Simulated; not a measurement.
# Structures of Si₂W: which is lowest?

Plane-wave DFT with scalar-relativistic PAW potentials, cutoff 420 eV, Γ-centred meshes chosen by cell and gap, Gaussian smearing with energies taken to zero width. Every cell was relaxed (cell and atoms) in a run of its own, within the symmetry of its start. Functional: PBE.

Relaxed structures (starts from databases or built by putting these elements on another compound's sites):
A. P6_422, 9 atoms in the computed cell, a = 4.615 Å, c = 6.645 Å; sites (symmetry × multiplicity) Si ..2 × 6, W 222 × 3; start: built
B. P-62m, 9 atoms in the computed cell, a = 7.016 Å, c = 3.137 Å; sites (symmetry × multiplicity) Si m2m × 3 + m2m × 3, W -6.. × 2 + -62m × 1; start: built
C. I4/mmm, 3 atoms in the computed cell, a = 3.229 Å, c = 7.867 Å; sites (symmetry × multiplicity) Si 4mm × 4, W 4/mmm × 2; start: database

Problem. Rank them by energy. Could pressure change the order?

Solution.
| structure | group | E − E(lowest) (meV/atom) | V (Å³/atom) | gap on mesh (eV) |
| --- | --- | --- | --- | --- |
| C | I4/mmm | 0.0 | 13.67 | 0.00 |
| A | P6_422 | 68 | 13.62 | 0.01 |
| B | P-62m | 458 | 14.86 | 0.00 |

C is lowest, 68 meV/atom under A. The two lowest differ in volume by under 3 %, too little for a first-order estimate of what pressure does to that pair (other pairs aren't weighed here); with rigid cells even 3 % in favour of the higher one would need about 27 GPa. Other structures may lie lower than all of these, and vibrations aren't counted.

Spin-orbit coupling is left out, which matters for the bands of heavy elements.

Timing: 3 timed runs behind this (PBE cell relaxation; inputs of 3 to 9 atoms) took 22 s to 2.3 min of wall time each, on 1 to 4 threads of Arm Neoverse V2 or Intel Xeon Platinum 8488C (Sapphire Rapids). Launch command of the longest: `dft run input.yaml --threads 1 --pin off --max-ram 2560MiB --backend cpu --events-out ev --progress --plain --runs-dir out`. The hosts were shared, and the program was a development build.
